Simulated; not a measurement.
## CdAg: frozen-core PAW against all-electron methods

```yaml
crystal:
  lattice:
    - [3.33000, 0.00000, 0.00000]
    - [0.00000, 3.33000, 0.00000]
    - [0.00000, 0.00000, 3.33000]
  atoms:
    - { symbol: Cd, position: [0.50000, 0.50000, 0.50000] }
    - { symbol: Ag, position: [0.00000, 0.00000, 0.00000] }
```

Atoms are numbered in the order listed.

The cell is COD entry 9008796, as deposited and not checked against the literature; nothing was relaxed.

All numbers are computed: DFT, PBE, PAW with the program's default frozen-core files, scalar-relativistic; DFT, PBE, all-electron PAW with datasets made for the crystal, scalar-relativistic; DFT, PBE, all-electron LAPW, scalar-relativistic.

For PAW: a Γ-centred 12×12×12 k mesh, Fermi–Dirac smearing of 0.05 eV, cutoff 420 eV, no spin polarisation. The crystal-made all-electron datasets (AE datasets) take a cutoff of 260 eV at this cell. LAPW targets a basis error of 0.25 meV/atom. The runs share mesh, smearing and spin set-up. Plane-wave (PAW) pressures include the program's estimate of the Pulay term.

Stress and pressure are positive in compression.

Levels count from the Fermi level.

```json
{"quantity": "pressure (GPa)", "PAW": "4.43", "AE datasets": "4.41", "LAPW": "4.41"}
{"quantity": "highest filled level at Γ (eV)", "PAW": "-4.302", "AE datasets": "-4.302", "LAPW": "-4.302"}
{"quantity": "lowest empty level at Γ (eV)", "PAW": "5.032", "AE datasets": "5.032", "LAPW": "5.032"}
{"quantity": "highest filled level at X (eV)", "PAW": "-2.850", "AE datasets": "-2.850", "LAPW": "-2.851"}
{"quantity": "lowest empty level at X (eV)", "PAW": "10.320", "AE datasets": "10.327", "LAPW": "10.327"}
{"quantity": "highest filled level at M (eV)", "PAW": "-1.422", "AE datasets": "-1.422", "LAPW": "-1.422"}
{"quantity": "lowest empty level at M (eV)", "PAW": "1.437", "AE datasets": "1.438", "LAPW": "1.437"}
```

PAW's pressure differs from the LAPW value by +0.02 GPa.

Time and hardware: 3 timed runs behind this (inputs of 2 atoms) needed 13 to 44 s of wall time each, on one thread (processor not recorded). The program was a development build.
